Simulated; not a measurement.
**HgS: atomic charges with PBEsol**

Crystal: HgS.

```
Hg S
1.0
     0.00000    2.92585    2.92585
     2.92585    0.00000    2.92585
     2.92585    2.92585    0.00000
Hg S
1 1
Direct
  0.00000 0.00000 0.00000
  0.75000 0.75000 0.75000
```

Measurements of this composition are mostly on another form, of space group No. 152.

* Program: an electronic-structure code
* Task: atomic charges
* Functional: PBEsol
* Potentials or basis: built-in PAW
* Cutoff: 420 eV (not typed: the program's choice for these potentials)
* k mesh: 8 × 8 × 8
* Occupations: cold, width 0.1 eV
* Spin: spin-orbit coupling, no magnetisation

| Property | Result |
| --- | --- |
| Pressure | 0.1 GPa |
| Band gap on the k mesh | 0.11 eV, direct |
| Bader charges | Hg +0.48; S -0.48 e |

Levels at points of the mesh, in eV from the valence-band top:
```tsv
k point	band 24	band 25	band 26	band 27	band 28	band 29
(0.00, 0.00, 0.00)	0.00	0.00	0.00	0.11	0.11	4.87
(0.00, 0.00, -0.50)	-0.99	-0.96	-0.96	1.53	1.53	6.20
(0.00, -0.50, -0.50)	-2.43	-2.28	-2.28	3.20	3.20	3.28
```

It took 27 s on 1 thread of Arm Neoverse V2, on a shared host, peak memory 0.43 GiB.

Caveat: the PAW data sets come from PBE, with cores solved anew for the run's functional, which leaves a small shift of forces and pressure. As with any semilocal functional, this PBEsol gap is likely too small.
